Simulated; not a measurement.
Cr on a Ca site in CaF2

All numbers below come from DFT PBE, scalar-relativistic, plane waves, PAW. Run with 420 eV cutoff, 2×2×2 k-mesh, Gaussian smearing of 0.01 eV, collinear spin.

Host crystal, relaxed:

```
Ca F
1.0
     0.00000    2.75588    2.75588
     2.75588    0.00000    2.75588
     2.75588    2.75588    0.00000
Ca F
1 2
Direct
  0.00000 0.00000 0.00000
  0.75000 0.75000 0.75000
  0.25000 0.25000 0.25000
```

Supercell of 48 atoms, rows in host cell vectors: -3 1 1; 1 1 -3; 1 -3 1. Atoms relax at the host's cell, keeping the symmetry that the supercell leaves at the site. The cell is small, so energies carry finite-size errors of tenths of an eV. The host's Kohn–Sham gap is 7.14 eV. Atoms are taken from and returned to the elements' standard states. Charged cells are corrected for image charges with the computed static dielectric tensor (mean 8.7) and aligned with the host's potential at far atoms (alignment terms reach 0.19 eV; the program doubts the alignment in some charges, where it is up to 0.19 eV). No band-filling term is added, and the Fermi level counts from the host's valence band top.

Defect: Cr on a Ca site set at (0.000, 0.000, 0.000) of the host cell. Before relaxation its nearest neighbours are 8 F at 2.39 Å.

```json
{"charge": "+1", "E_f at the valence band top (eV)": "3.18", "over the neutral state (eV)": "-3.11", "moment (μB)": "3.00", "largest move (Å)": "0.22", "atoms near the site": "8 F at 2.17 Å"}
{"charge": "0", "E_f at the valence band top (eV)": "6.29", "over the neutral state (eV)": "0.00", "moment (μB)": "4.00", "largest move (Å)": "0.06", "atoms near the site": "8 F at 2.32 Å"}
{"charge": "-1", "E_f at the valence band top (eV)": "11.76", "over the neutral state (eV)": "5.47", "moment (μB)": "5.00", "largest move (Å)": "0.12", "atoms near the site": "8 F at 2.50 Å"}
```

Among the charges computed the stable one is +1 at the valence band top, changing to 0 at 3.11 eV, changing to -1 at 5.47 eV. In charge +1, 0 the cell has partly filled bands: a level of the defect may be part filled, the carrier may sit in the host's bands, or levels may cross between the k points, so transitions that involve it are doubtful.

Cost: 4 runs of about 25 core-minutes in all, on Intel Xeon Processor @ 2.70GHz (shared hosts).